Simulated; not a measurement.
The system is TlFe2S2.

```
Tl Fe S
1.0
    -1.81301    1.81301    7.26446
     1.81301   -1.81301    7.26446
     1.81301    1.81301   -7.26446
Tl Fe S
1 2 2
Direct
  0.00000 0.00000 0.00000
  0.25000 0.75000 0.50000
  0.75000 0.25000 0.50000
  0.35272 0.35272 0.00000
  0.64728 0.64728 0.00000
```

The cell comes from a database or a generator and needn't be the stable form of this composition.

Program: an electronic-structure code. Alike in all runs: task single point; level PBE; potentials or basis built-in PAW; spin collinear, ferromagnetic start; cell as given; k mesh 9 × 9 × 9; cutoff (eV) 420; smearing fermi-dirac 0.05 eV.

Order these runs on this cell by their pressure, lowest first.
A. fixed moment (μB) 9.0
B. fixed moment (μB) 1.5
C. fixed moment (μB) 12.0
D. fixed moment (μB) 3.0
E. fixed moment (μB) 4.5

B (-8.6 GPa), D (-6.5 GPa), E (-3.4 GPa), A (10.7 GPa), C (20.7 GPa).

Caveats: the total moment is fixed, so each spin has its own Fermi level; only a ferromagnetic start was run, and an antiferromagnetic order may lie lower in energy; the thresholds are loose for stress.

Timing: 5 timed runs behind this (PBE single point; inputs of 5 atoms) took 16 to 31 s of wall time each (median 17 s), on 2 threads of Arm Neoverse V1. Launch command: `dft run input.yaml --threads 2 --pin off --max-ram 5632MiB --backend cpu --events-out ev --progress --plain --runs-dir out`. The hosts were shared, and the program was a development build.
